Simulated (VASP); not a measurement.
Here is a VASP 6.6.1 calculation.

The input INCAR:

```
SYSTEM = Fe
ALGO = Normal
EDIFF = 1E-6
ENCUT = 520
GGA = PS
ISIF = 2
ISMEAR = 0
ISPIN = 2
LASPH = .True.
LCHARG = .False.
LMAXMIX = 4
LORBIT = 11
LREAL = .False.
LWAVE = .False.
MAGMOM = 4 4
NBANDS = 19
NELM = 150
PREC = Accurate
SIGMA = 0.1
```

The input KPOINTS:

```
k-points
0
Gamma
  8 8 4
  0 0 0
```

Contents of POSCAR:

```
Fe
1.0
    2.4153734936      0.0000000000      0.0000000000
    1.2012560615      2.3586740141      0.0000000000
    0.0072576999     -0.0001609533      4.2730867543
Fe
2
Direct
    0.8630046300      0.7705153400      0.7500009000
    0.1369953700      0.2294846600      0.2499990900
```

Potentials or basis: VASP PAW PBE potentials, release 64 (Fe).

The run is started by

```console
$ cat potpaw_PBE.64/Fe/POTCAR > POTCAR
$ mpirun -np 1 vasp_std > vasp.out
```

Problem. Predict the net moment.

Solution. 5.13 μB per cell.

Problem. Predict the site moments.

Solution. Fe +2.55 μB.

Problem. Predict the band gap on the k mesh.

Solution. None (metal or under the smearing width).

Forces on the atoms (eV/Å):
```
Fe  -0.025  0.064  0.000
Fe   0.025 -0.064  0.000
```

Caveat: the k mesh is coarse (spacing up to 0.37 Å⁻¹), so the values aren't converged; the PAW data sets were made with another functional, which shifts forces and pressure a little.

Run time: the PBEsol single point behind this (2 atoms in its input) took 75 s of wall time on one MPI rank of AMD EPYC 7R13 (Zen 3). The host was shared with other jobs, which can slow a run.
